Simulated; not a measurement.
NbAl3: relaxation of cell and atoms with PBEsol

NbAl3:

```xyz
4
Lattice="-1.9170 1.9170 4.2925 1.9170 -1.9170 4.2925 1.9170 1.9170 -4.2925" Properties=species:S:1:pos:R:3 pbc="T T T"
Nb    0.0000    0.0000    0.0000
Al    1.9170    0.0000    2.1462
Al    0.0000    1.9170    2.1462
Al    0.0000    0.0000    4.2925
```

The cell comes from a database or a generator and needn't be the stable form of this composition.

```
Program               : unnamed code
Task                  : relaxation of cell and atoms
Functional            : PBEsol
Potentials or basis   : built-in PAW
Cutoff                : 420 eV (not typed: the program's choice for these potentials)
k mesh                : 10 × 10 × 10
Occupations           : fermi-dirac, width 0.05 eV
Spin                  : no spin polarisation
Target pressure       : 2 GPa
Target pressure (GPa) : 2
```

```yaml
Relaxed_volume: 15.43 Å³/atom
Relaxed_cell: a = 5.041 Å, b = 5.041 Å, c = 5.041 Å, α = 135.64°, β = 135.64°, γ = 64.53°
Space_group_after_relaxing_to_0.05_Å: I4/mmm (No. 139)
Energy_change_on_relaxing_the_enthalpy_is_what_falls: +1.0 meV/atom
Ionic_steps: 5
Pressure_after_relaxing: 2.0 GPa
Band_gap_on_the_k_mesh: none (metal or under the smearing width)
```

The path:
```tsv
step	energy change (eV)	largest force (eV/Å)	volume (Å³)
1	0.0000	0.0000	63.10
2	0.0254	0.0000	60.67
3	0.0033	0.0000	61.76
4	0.0036	0.0000	61.73
5	0.0040	0.0000	61.73
```

Final structure:
```cif
data_structure
_symmetry_space_group_name_H-M 'P 1'
_symmetry_Int_Tables_number 1
_cell_length_a 5.0408
_cell_length_b 5.0408
_cell_length_c 5.0408
_cell_angle_alpha 135.644
_cell_angle_beta 135.644
_cell_angle_gamma 64.531
_cell_volume 61.73
loop_
_atom_site_label
_atom_site_type_symbol
_atom_site_fract_x
_atom_site_fract_y
_atom_site_fract_z
_atom_site_occupancy
Nb1 Nb 0.00000 0.00000 0.00000 1
Al1 Al 0.25000 0.75000 0.50000 1
Al2 Al 0.75000 0.25000 0.50000 1
Al3 Al 0.50000 0.50000 0.00000 1
```

Levels at points of the mesh, in eV from the Fermi level:
| k point | band 9 | band 10 | band 11 | band 12 | band 13 | band 14 |
| --- | --- | --- | --- | --- | --- | --- |
| (0.00, 0.00, 0.00) | -2.12 | -2.12 | 0.07 | 1.68 | 1.68 | 2.01 |
| (0.00, 0.00, -0.50) | -2.87 | -2.66 | -2.10 | 1.64 | 1.79 | 2.70 |
| (0.00, -0.50, 0.00) | -2.16 | -1.29 | -0.34 | 1.59 | 1.86 | 2.83 |
| (-0.50, -0.50, -0.50) | -1.08 | -1.03 | -0.11 | -0.11 | 0.23 | 3.07 |

Run time: 17 s on 2 threads of Arm Neoverse V1 (shared host), peak memory 0.41 GiB.

Caveat: the plane-wave basis is chosen anew once the cell has moved, so the energies of steps on either side of that aren't comparable; the PAW data sets come from PBE, with cores solved anew for the run's functional, which leaves a small shift of forces and pressure.
